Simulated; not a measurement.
**IO2: the gap from level to level**

A database entry relaxed whole under r2SCAN at zero pressure (P2_1/c, No. 14):

```
I O
1.0
     7.84606    0.00000    0.01487
     0.00000    6.80459    0.00000
    -3.74646    0.00000    7.48542
I O
8 16
Direct
  0.68501 0.75529 0.36105
  0.31499 0.25529 0.13895
  0.31499 0.24471 0.63895
  0.68501 0.74471 0.86105
  0.14055 0.62346 0.81252
  0.85945 0.12346 0.68748
  0.85945 0.37654 0.18748
  0.14055 0.87654 0.31252
  0.30927 0.95776 0.55235
  0.69073 0.45776 0.94765
  0.69073 0.04224 0.44765
  0.30927 0.54224 0.05235
  0.30775 0.95390 0.21380
  0.69225 0.45390 0.28620
  0.69225 0.04610 0.78620
  0.30775 0.54610 0.71380
  0.68463 0.84838 0.16131
  0.31537 0.34838 0.33869
  0.31537 0.15162 0.83869
  0.68463 0.65162 0.66131
  0.94222 0.75911 0.99385
  0.05778 0.25911 0.50615
  0.05778 0.24089 0.00615
  0.94222 0.74089 0.49385
```

Its volume is 16.67 Å³ an atom, +2.8 % against the entry's 16.22, a measured cell (1994, 298 K).

Single points on this cell with plane-wave PAW DFT (r2SCAN 500 eV, hybrids 420 eV; fermi-dirac occupations of width 0.020 eV; no moments): r2SCAN on a 4×4×4 Γ-centred mesh; r2SCAN with spin-orbit coupling on a 2×2×2 Γ-centred mesh; HSE06 on a 2×4×2 Γ-centred mesh; PBE0 on a 2×4×2 Γ-centred mesh.

Q: What does each level give for gap and charges?

A: The runs give:

```tsv
level	gap (eV), or kind	pressure (GPa)	Bader charge of I (e)	Bader charge of O (e)
r2SCAN	1.88	0.0	+2.17	-1.09
r2SCAN with spin-orbit coupling	1.87	0.3	+2.17	-1.08
HSE06	2.65	-1.9	+2.21	-1.11
PBE0	3.37	-2.0	+2.22	-1.11
```

Under r2SCAN the gap is 1.88 eV, over mesh and band path. HSE06 moves it by +0.77 eV and PBE0 by +1.49 eV; PBE0 keeps its exact exchange at long range, which widens the gap over HSE06's by 0.72 eV on their common mesh. Spin-orbit coupling moves the r2SCAN gap by -0.01 eV. The charge on I goes from +2.17 to +2.21 e under HSE06.

Caveats: the relaxation kept the start's symmetry; HSE06 is read on its mesh and at the zone's corners, PBE0 on its mesh alone; hybrid pressures are good to a few tenths of a GPa; no dispersion correction, so weakly bound layers or chains stand too far apart and gaps read wide; pressure is positive in compression.

Timing: 5 timed runs behind this (inputs of 24 atoms) took 49 s to 6.7 min of wall time each (median 2.1 min), on 6 threads of AMD EPYC 9R45 (Zen 5). Launch command: `dft run input.yaml --threads 6 --pin off --max-ram 14336MiB --backend cpu --events-out ev --progress --plain --runs-dir out`. The hosts were shared with other jobs. The program was a development build.
